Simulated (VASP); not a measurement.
Runs of VASP 6.6.1 on Sr3SnO. Symmetry: Pm-3m, No. 221, cubic system. The conventional cell has a = 5.120 Å, b = 5.120 Å, c = 5.120 Å, α = 90.00°, β = 90.00°, γ = 90.00°. Sn (site symmetry m-3m) is surrounded by 12 Sr at 3.62 Å. Around Sr (site symmetry 4/mmm) lie 2 O at 2.56 Å. O (site symmetry m-3m) is surrounded by 6 Sr at 2.56 Å. 

```csv
level,gap on the mesh (eV),pressure (GPa),relaxed volume (Å³/atom)
optB88-vdW,none,0.0,27.11
rev-vdW-DF2,none,0.0,(a)
vdW-DF,none,0.0,28.58
vdW-DF-cx,none,0.0,26.59
optPBE-vdW,none,0.0,(b)
```

Alike in all rows: task relaxation of cell and atoms; potentials or basis VASP PAW PBE potentials, release 64 (Sn_d, Sr_sv, O); no spin polarisation; cell relaxed; k mesh 5 × 5 × 5; cutoff (eV) 600; smearing fermi-dirac 0.05 eV.

Problem. Fill in the values left out.

Solution. (a) 26.95; (b) 27.68.

Caveats: the PAW data sets were made with another functional, which shifts forces and pressure a little.

A k mesh can miss the band edges, and the runs leave out spin-orbit coupling on Sn, Sr.

A gap of «none» marks a metal or a gap under the smearing width.

Runs at the PBE level aren't shown here.

Run times: 5 timed runs behind this (inputs of 5 atoms) needed 4.5 to 25 min of wall time each (median 7.2 min), on one MPI rank of Intel Xeon Platinum 8488C (Sapphire Rapids). The hosts were shared, so the times are rough.
